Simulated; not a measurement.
# MgZnO2: the effect of functional

MgZnO2:

```
Zn Mg O
1.0
     1.52181    0.87862    4.94647
    -1.52181    0.87862    4.94647
     0.00000   -1.75724    4.94647
Zn Mg O
1 1 2
Cartesian
  0.0000 0.0000 7.4197
  0.0000 0.0000 0.0000
  0.0000 0.0000 11.0863
  0.0000 0.0000 3.7531
```

The cell comes from a database or a generator and needn't be the stable form of this composition.

Alike in all runs:

- Program: an electronic-structure code
- Task: band structure
- Potentials or basis: built-in PAW
- k mesh: 10 × 10 × 10
- Occupations: fermi-dirac, width 0.05 eV
- Spin: no spin polarisation

| functional | cutoff | gap on the mesh (eV) | pressure (GPa) | largest force (eV/Å) |
| --- | --- | --- | --- | --- |
| LDA | 420 eV (not typed: the program's choice for these potentials) | ? | ? | ? |
| PBEsol | 420 eV (not typed: the program's choice for these potentials) | 2.31 | -6.5 | 0.23 |
| r2SCAN | 500 eV (not typed: the program's choice for these potentials) | 3.08 | -7.1 | 0.21 |

What does the run with functional LDA give?

gap on the mesh 2.34 eV; pressure -12.7 GPa; largest force 0.28 eV/Å.

Caveats: the PAW data sets come from PBE, with cores solved anew for the run's functional, which leaves a small shift of forces and pressure.

Wall time of the runs with 4 atoms in the input: PBEsol band structure, 6.4 s; LDA band structure, 7.8 s; r2SCAN band structure, 12 s. They ran on one thread of Intel Xeon at 2.3 GHz. Each time covers all that its run computed. The hosts were shared, so the times are rough. The program was a development build.
